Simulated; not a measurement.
# NiH (Fm-3m): equation of state, part 2 of 2

Earlier steps stand in the parts before.

## Step 3: Single point, PBE, collinear spin, ferromagnetic start, 5.97 Å³/atom (volume scaled by 0.96)

Input file input.yaml:

```yaml
crystal:
  lattice:
    - [0.0, 1.8138212907, 1.8138212907]
    - [1.8138212907, 0.0, 1.8138212907]
    - [1.8138212907, 1.8138212907, 0.0]
  atoms:
    - { symbol: Ni, position: [0.0, 0.0, 0.0], spin: 1.0 }
    - { symbol: H, position: [0.5, 0.5, 0.5] }
hamiltonian:
  xc: pbe
  pseudopotentials: { kind: paw }
magnetization:
  spin_polarized: true
kpoints:
  mp_grid: { grid: [12, 12, 12] }
scf:
  occupations: { method: fermi_dirac, width: 0.05 }
output:
  forces: true
  stress: true
  eigenvalues: true
```

Potentials or basis: built-in PAW.

The run is started by

```console
$ dft run input.yaml --threads 1 --pin off --max-ram 2560MiB --backend cpu --events-out ev --progress --plain --runs-dir out
```

The log of the run:

```text
Warning: RAYON_NUM_THREADS=1 ignored (pool sized by the plan → 1); use --threads N
Engine: dft, aarch64-unknown-linux-gnu
Pseudopotentials: kind: paw
Pseudopotential: Ni, paw, valence charge 18, recommended cutoff 420 eV (normal), Ni.paw
Pseudopotential: H, paw, valence charge 1, recommended cutoff 420 eV (normal), H.paw
Functional definition: PBE
  parameter kappa = 0.804
  parameter beta = 0.06672455060314922
  exchange = pbe_x(kappa = kappa, mu = beta*pi^2/3)
  correlation = pbe_c(beta = beta)
Crystal: 2 atoms, lattice volume = 11.935 Å³
Basis set: ecut = 420 eV, 259 PW (Γ), exchange–correlation on 36×36×36 points (8 copies of the dense FFT grid, shifted against one another)
Bands: 14, of which v1, the nominal top of the filled ones, is band 10 counted from 1 (9 counted from 0)
Symmetry: 48 space group operations
Space group: Fm-3m (ITA 225), of the structure as read, at distance tolerance 2.3e-5 Å
Magnetic group: BNS 225.116 (UNI 1618), of the structure as read, at distance tolerance 2.3e-5 Å
k-points: 72 of 1728
Non-local potential: Ni, projectors of the file, l = 0: 3, l = 1: 2, l = 2: 3, l = 3: 1
Non-local potential: H, projectors of the file, l = 0: 2, l = 1: 1
PAW form: soft (Blöchl's): semilocal exchange-correlation on the pseudo side does not see the compensation charge
PAW one-centre angular grid: Ni, 590 points (default); XC on 64 Gauss nodes
PAW one-centre angular grid: H, 110 points (default); XC on 64 Gauss nodes
Initial density: superposition of atomic densities (chi_scale 0.1, normalization cell)
Starting moments: Σ|m| = 1 μB on 1 of 2 sites
Initial wavefunctions: pseudopotential atomic-orbital guess
Functional: x = pbe(κ = 0.804, μ = 0.2195149727645171), c = pbe(β = 0.06672455060314922)
SCF iter   1: F=—  HF=-5853.950465 eV  |F-HF|=—  |Δ(HF+E_count)|=         —  Δρ=1.32e-1 (↑1.32e-1 ↓5.47e-2)  dr2=7.56e-1  dr2_m=8.82e-1  M=0.281 μB ∫|m|=0.316 μB  β_m=0.30  ethr=3.10e-3  ⟨swp⟩=5.5  Hψ=9680  notcnv=0
Mixer restart at iter 1: flushing history
preconditioner: auto → none  [metal: Δε(μ)=0.029 eV  Ē_g=13.726 eV  σ=0.050 eV  W_gap=0.15  n_scr=0 (ndim 8)  ℏωp=35.6 eV  f_vac=0.000  D(μ)=1.57/eV (n_scr^D=14)]
SCF iter   2: F=—  HF=-5854.034838 eV  |F-HF|=—  |Δ(HF+E_count)|=   8.44e-2  Δρ=1.31e-1 (↑5.22e-2 ↓1.31e-1)  dr2=4.34e-1  dr2_m=8.82e-1  M=0.115 μB ∫|m|=0.140 μB  β_m=0.39  ethr=3.10e-3  ⟨swp⟩=2.5  Hψ=4191  notcnv=0  defer=11
SCF iter   3: F=—  HF=-5854.855597 eV  |F-HF|=—  |Δ(HF+E_count)|=   8.21e-1  Δρ=6.70e-2 (↑6.70e-2 ↓6.39e-2)  dr2=7.97e-3  dr2_m=4.67e-1  M=0.073 μB ∫|m|=0.094 μB  β_m=0.29  ethr=2.28e-3  ⟨swp⟩=2.7  Hψ=4300  notcnv=0  defer=16
SCF iter   4: F=—  HF=-5855.378375 eV  |F-HF|=—  |Δ(HF+E_count)|=   5.23e-1  Δρ=3.30e-2 (↑2.93e-2 ↓3.30e-2)  dr2=4.36e-3  dr2_m=1.05e-1  M=0.029 μB ∫|m|=0.039 μB  β_m=0.52  ethr=4.19e-5  ⟨swp⟩=2.5  Hψ=4337  notcnv=0  defer=16
SCF iter   5: F=—  HF=-5855.602610 eV  |F-HF|=—  |Δ(HF+E_count)|=   2.24e-1  Δρ=2.49e-3 (↑2.49e-3 ↓2.33e-3)  dr2=1.58e-3  dr2_m=2.58e-5  M=0.001 μB ∫|m|=0.001 μB  β_m=0.76  ethr=2.29e-5  ⟨swp⟩=2.2  Hψ=4122  notcnv=0  defer=17
SCF iter   6: F=—  HF=-5855.609523 eV  |F-HF|=—  |Δ(HF+E_count)|=   6.91e-3  Δρ=5.43e-3 (↑2.06e-3 ↓5.43e-3)  dr2=4.00e-3  dr2_m=3.48e-4  M=0.002 μB ∫|m|=0.003 μB  β_m=0.88  ethr=8.32e-6  ⟨swp⟩=1.0  Hψ=2332  notcnv=0  defer=17  recentre
SCF iter   7: F=—  HF=-5855.610815 eV  |F-HF|=—  |Δ(HF+E_count)|=   1.29e-3  Δρ=2.27e-3 (↑7.92e-4 ↓2.27e-3)  dr2=1.74e-4  dr2_m=2.49e-4  M=0.001 μB ∫|m|=0.002 μB  β_m=0.82  ethr=8.32e-6  ⟨swp⟩=2.0  Hψ=3209  notcnv=0  defer=17
SCF iter   8: F=—  HF=-5855.610850 eV  |F-HF|=—  |Δ(HF+E_count)|=   3.49e-5  Δρ=4.03e-4 (↑4.03e-4 ↓1.77e-4)  dr2=3.90e-6  dr2_m=9.08e-6  M=0.000 μB ∫|m|=0.000 μB  β_m=0.91  ethr=9.18e-7  ⟨swp⟩=1.9  Hψ=2860  notcnv=0  defer=18
SCF iter   9: F=—  HF=-5855.610850 eV  |F-HF|=—  |Δ(HF+E_count)|=   1.71e-7  Δρ=5.75e-5 (↑2.98e-5 ↓5.75e-5)  dr2=7.00e-8  dr2_m=2.06e-7  M=0.000 μB ∫|m|=0.000 μB  β_m=0.95  ethr=2.05e-8  ⟨swp⟩=2.3  Hψ=2807  notcnv=0  defer=18
SCF iter  10: F=—  HF=-5855.610850 eV  |F-HF|=—  |Δ(HF+E_count)|=   4.88e-9  Δρ=4.19e-6 (↑9.13e-7 ↓4.19e-6)  dr2=1.64e-9  dr2_m=3.35e-10  M=0.000 μB ∫|m|=0.000 μB  β_m=0.98  ethr=3.68e-10  ⟨swp⟩=1.7  Hψ=2558  notcnv=0  defer=18
SCF iter  11: F=—  HF=-5855.610850 eV  |F-HF|=—  |Δ(HF+E_count)|=  9.64e-11  Δρ=3.41e-7 (↑3.41e-7 ↓3.11e-7)  dr2=1.63e-13  dr2_m=1.16e-11  M=0.000 μB ∫|m|=0.000 μB  β_m=0.99  ethr=8.64e-12  ⟨swp⟩=2.3  Hψ=3085  notcnv=0  defer=18
SCF iter  12: F=-5855.610850 eV  HF=-5855.610850 eV  |F-HF|=3.64e-12  |Δ(HF+E_count)|=  3.64e-12  Δρ=1.16e-7 (↑1.16e-7 ↓1.11e-7)  dr2=3.54e-12  dr2_m=2.79e-14  M=0.000 μB ∫|m|=0.000 μB  ethr=1.00e-12  ⟨swp⟩=1.9  Hψ=5059  notcnv=0
SCF 1 converged in 12 iterations: F = -5855.610850 eV  dr2 = 3.54e-12
WARN: the starting moments were not kept: the SCF closed with an absolute magnetisation of 9.0e-8 μB, where they sum to 1 μB in size (1 site). That is at most 0.1 of that sum. Measured as dr2_m measures the in/out step, that magnetisation stands 4.5e-15 eV from none, at or under the dr2_threshold of 1.0e-7 eV: it is no larger than a step whose dr2_m would equal this threshold. The system may hold no moment; this SCF shows only that its start led to no more than that. To try another start: raise the starting moments (crystal.atoms[].spin, magnetization.per_species, magnetization.initial_magnetization, or on a non-collinear deck that types none of these the spinor_matrix: blocks that start its atoms; where the total moment is fixed, keep their sum and leave initial_magnetization as it is; typed ones take the place of any that the run laid by itself, positive ones on a crystal's lanthanoids without a Hubbard term where scf.initial_density.shell_occupations: [] is typed) or, if the notice of its spin-set hold's release reads "site moments contracting" or "site moments show no strong build", lengthen the hold (scf.mixing.spin_hold: { on: { confirm: 4 } }). Each may lead to a state that holds a moment. A second SCF, from the converged charge density, with the starting moments and any scf.initial_density.shell_occupations laid on it anew, would have followed, and was not run: the deck does not ask for one (magnetization.retry_lost_moments is false, the default). To let it run, set magnetization.retry_lost_moments: true and run the deck again, where that key's refused combinations let it; where memory then withholds it, that run's warning says so.
SCF converged after 12 iterations
Magnetization: 0.0000 μB (9.5000 up, 9.5000 down)
Absolute magnetization: 0.0000 μB (∫|ρ↑−ρ↓|, with the PAW one-centre terms)
Spin contamination: 0.0000 ħ² per cell (⟨S²⟩ above its minimum at these occupations)
Per-site moments (μB) at R_I (Å): [(5.24177122073389e-9, 0.7482012824137501), (3.6147846226251445e-8, 0.7482012824137501)]
Free energy (F): -5855.610850 eV
Harris-Foulkes:  -5855.610850 eV  (|F-HF|=3.64e-12)
Internal energy: -5855.604700 eV  (E = F + TS)
E sigma→0 (E₀):  -5855.607775 eV
Entropy (-TS):   -0.006150 eV (-3.075 meV/atom)
Fermi energy:    18.400605 eV
--- Per-component energies (eV) ---
  E_band       = -273.891717
  E_kinetic    = 300.287629
  E_local      = -3506.678919  (includes V_loc(G=0)·N_el)
  E_nonlocal   = 642.245584
  E_hartree    = 1473.442649
  E_xc         = -94.981387
  E_vxc        = -122.669793  (∫ρ·V_xc dr)
  E_paw        = -1634.680022  (= ΣΔE_a)
  E_vpaw       = -533.960877  (= ΣTr[D̂ρ^β])
  E_aug_tail   = -0.000493  (compensation charges beyond the density's cutoff)
  E_ewald      = -3035.239741
  E_smearing   = -0.006150  (= −TS)
  E_closure    = 0.000000  (closes the sum)
  Σ components = -5855.610850   (vs F -5855.610850, Δ=0.00e0)
--- Forces (eV/Å), atoms counted from 1 ---
  atom   1  Ni    -0.00000000     0.00000000    -0.00000000
  atom   2  H      0.00000000     0.00000000     0.00000000
  max |Σ_I F_I| component: 2.47e-31 eV/Å
--- Stress (GPa, compression-positive) ---
       18.262806       0.000000       0.000000
        0.000000      18.262806      -0.000000
        0.000000      -0.000000      18.262806
  P = ⅓ Tr σ = 18.2628 GPa (182.628 kbar)
--- Band table (eV; the first three rows and the last of 144) ---
  k-point 0 ↑: bands = ["-84.8223", "-45.1574", "-45.1574", "-45.1574", "5.3665", "16.1425", "16.1425", "16.1425", "17.0729", "17.0729", "33.6615", "39.7636", "40.1307", "40.1307"]
  k-point 1 ↑: bands = ["-84.8207", "-45.1688", "-45.1590", "-45.1590", "5.6044", "16.0602", "16.1975", "16.1975", "17.0400", "17.0400", "32.4431", "38.4846", "39.9568", "39.9568"]
  k-point 2 ↑: bands = ["-84.8164", "-45.2002", "-45.1633", "-45.1633", "6.3037", "15.8205", "16.2886", "16.2886", "17.0179", "17.0179", "29.8747", "36.3190", "39.6228", "39.6228"]
  k-point 71 ↓: bands = ["-84.7909", "-45.2684", "-45.2684", "-45.2224", "11.0253", "15.2332", "15.2332", "16.8210", "18.0859", "21.7166", "23.9208", "23.9208", "26.5931", "41.9405"]
```

Run time: 3 s. Hardware: 1 thread of Arm Neoverse V1, shared host; peak memory 0.27 GiB.

Results:

```yaml
Free_energy: -5855.6108 eV
Pressure: 18.3 GPa
Band_gap_on_the_k_mesh: none (metal or under the smearing width)
Net_moment: 0.00 μB per cell
Absolute_moment: 0.00 μB per cell
```

Caveat: the starting moments weren't kept.

## Step 4: Single point, PBE, collinear spin, ferromagnetic start, 6.09 Å³/atom (volume scaled by 0.98)

Edit input.yaml of step 3 so:

```diff
@@ -2,5 +2,5 @@
   lattice:
-    - [0.0, 1.8138212907, 1.8138212907]
-    - [1.8138212907, 0.0, 1.8138212907]
-    - [1.8138212907, 1.8138212907, 0.0]
+    - [0.0, 1.8263307984, 1.8263307984]
+    - [1.8263307984, 0.0, 1.8263307984]
+    - [1.8263307984, 1.8263307984, 0.0]
   atoms:
```

The run is started by

```console
$ dft run input.yaml --threads 1 --pin off --max-ram 2560MiB --backend cpu --events-out ev --progress --plain --runs-dir out
```

Wall time 3 s (1 thread of Arm Neoverse V1, shared host); peak memory 0.28 GiB.

It converged, with:

| Property | Result |
| --- | --- |
| Free energy | -5855.6349 eV |
| Pressure | 12.8 GPa |
| Band gap on the k mesh | none (metal or under the smearing width) |
| Net moment | 0.00 μB per cell |
| Absolute moment | 0.00 μB per cell |

Caveat: the starting moments weren't kept.

## Step 5: Single point, PBE, collinear spin, ferromagnetic start, 6.22 Å³/atom

Edit input.yaml of step 4 so:

```diff
@@ -2,5 +2,5 @@
   lattice:
-    - [0.0, 1.8263307984, 1.8263307984]
-    - [1.8263307984, 0.0, 1.8263307984]
-    - [1.8263307984, 1.8263307984, 0.0]
+    - [0.0, 1.8386712457, 1.8386712457]
+    - [1.8386712457, 0.0, 1.8386712457]
+    - [1.8386712457, 1.8386712457, 0.0]
   atoms:
@@ -21 +21,5 @@
   eigenvalues: true
+  write_density: true
+  write_potential: true
+  elf: true
+  volumetric_format: npy
```

The run is started by

```console
$ dft run input.yaml --threads 1 --pin off --max-ram 2560MiB --backend cpu --events-out ev --progress --plain --runs-dir out
```

Wall time 3.5 s (1 thread of Arm Neoverse V1, shared host); peak memory 0.28 GiB.

Results (log left out):

```
Free energy            : -5855.6508 eV
Pressure               : 7.9 GPa
Band gap on the k mesh : none (metal or under the smearing width)
Net moment             : 0.00 μB per cell
Absolute moment        : 0.00 μB per cell
```

Caveat: the starting moments weren't kept.

## Step 6: Single point, PBE, collinear spin, ferromagnetic start, 6.34 Å³/atom (volume scaled by 1.02)

Edit input.yaml of step 5 so:

```diff
@@ -2,5 +2,5 @@
   lattice:
-    - [0.0, 1.8386712457, 1.8386712457]
-    - [1.8386712457, 0.0, 1.8386712457]
-    - [1.8386712457, 1.8386712457, 0.0]
+    - [0.0, 1.8508482313, 1.8508482313]
+    - [1.8508482313, 0.0, 1.8508482313]
+    - [1.8508482313, 1.8508482313, 0.0]
   atoms:
```

Potentials or basis: built-in PAW.

The run is started by

```console
$ dft run input.yaml --threads 1 --pin off --max-ram 2560MiB --backend cpu --events-out ev --progress --plain --runs-dir out
```

Wall time 3.6 s (1 thread of Arm Neoverse V1, shared host); peak memory 0.28 GiB.

The run converged. Its results:

```yaml
Free_energy: -5855.6596 eV
Pressure: 3.5 GPa
Band_gap_on_the_k_mesh: none (metal or under the smearing width)
Net_moment: 0.00 μB per cell
Absolute_moment: 0.00 μB per cell
```

Caveat: the starting moments weren't kept.

## Step 7: Single point, PBE, collinear spin, ferromagnetic start, 6.46 Å³/atom (volume scaled by 1.04)

Edit input.yaml of step 6 so:

```diff
@@ -2,5 +2,5 @@
   lattice:
-    - [0.0, 1.8508482313, 1.8508482313]
-    - [1.8508482313, 0.0, 1.8508482313]
-    - [1.8508482313, 1.8508482313, 0.0]
+    - [0.0, 1.8628670631, 1.8628670631]
+    - [1.8628670631, 0.0, 1.8628670631]
+    - [1.8628670631, 1.8628670631, 0.0]
   atoms:
```

The run is started by

```console
$ dft run input.yaml --threads 1 --pin off --max-ram 2560MiB --backend cpu --events-out ev --progress --plain --runs-dir out
```

Run time: 3.6 s. Hardware: 1 thread of Arm Neoverse V1, shared host; peak memory 0.28 GiB.

The run converged. Its results:

```
Free energy            : -5855.6618 eV
Pressure               : -0.5 GPa
Band gap on the k mesh : none (metal or under the smearing width)
Net moment             : 0.00 μB per cell
Absolute moment        : 0.00 μB per cell
```

Caveat: the starting moments weren't kept.

## Step 8: Single point, PBE, collinear spin, ferromagnetic start, 6.59 Å³/atom (volume scaled by 1.06)

Input file input.yaml:

```yaml
crystal:
  lattice:
    - [0.0, 1.8747327783, 1.8747327783]
    - [1.8747327783, 0.0, 1.8747327783]
    - [1.8747327783, 1.8747327783, 0.0]
  atoms:
    - { symbol: Ni, position: [0.0, 0.0, 0.0], spin: 1.0 }
    - { symbol: H, position: [0.5, 0.5, 0.5] }
hamiltonian:
  xc: pbe
  pseudopotentials: { kind: paw }
magnetization:
  spin_polarized: true
kpoints:
  mp_grid: { grid: [12, 12, 12] }
scf:
  occupations: { method: fermi_dirac, width: 0.05 }
output:
  forces: true
  stress: true
  eigenvalues: true
```

The run is started by

```console
$ dft run input.yaml --threads 1 --pin off --max-ram 2560MiB --backend cpu --events-out ev --progress --plain --runs-dir out
```

Run time: 3.6 s. Hardware: 1 thread of Arm Neoverse V1, shared host; peak memory 0.28 GiB.

Results (log left out):

| Item | Value |
| --- | --- |
| Free energy | -5855.6582 eV |
| Pressure | -4.1 GPa |
| Band gap on the k mesh | none (metal or under the smearing width) |
| Net moment | 0.00 μB per cell |
| Absolute moment | 0.00 μB per cell |

Caveat: the starting moments weren't kept.

## Step 9: Equation of state, PBE, collinear spin, ferromagnetic start

Potentials or basis: built-in PAW.

No new run: the results of the series are fitted here.

Results:

| Item | Value |
| --- | --- |
| Equilibrium volume | 6.45 Å³/atom |
| Bulk modulus | 198 GPa |
| Pressure derivative of the bulk modulus | 4.5 |

Energy against volume, from the lowest point:
| volume (Å³/atom) | energy (meV/atom) |
| --- | --- |
| 5.843 | 42.00 |
| 5.967 | 25.49 |
| 6.092 | 13.49 |
| 6.216 | 5.50 |
| 6.340 | 1.12 |
| 6.465 | 0.00 |
| 6.589 | 1.80 |
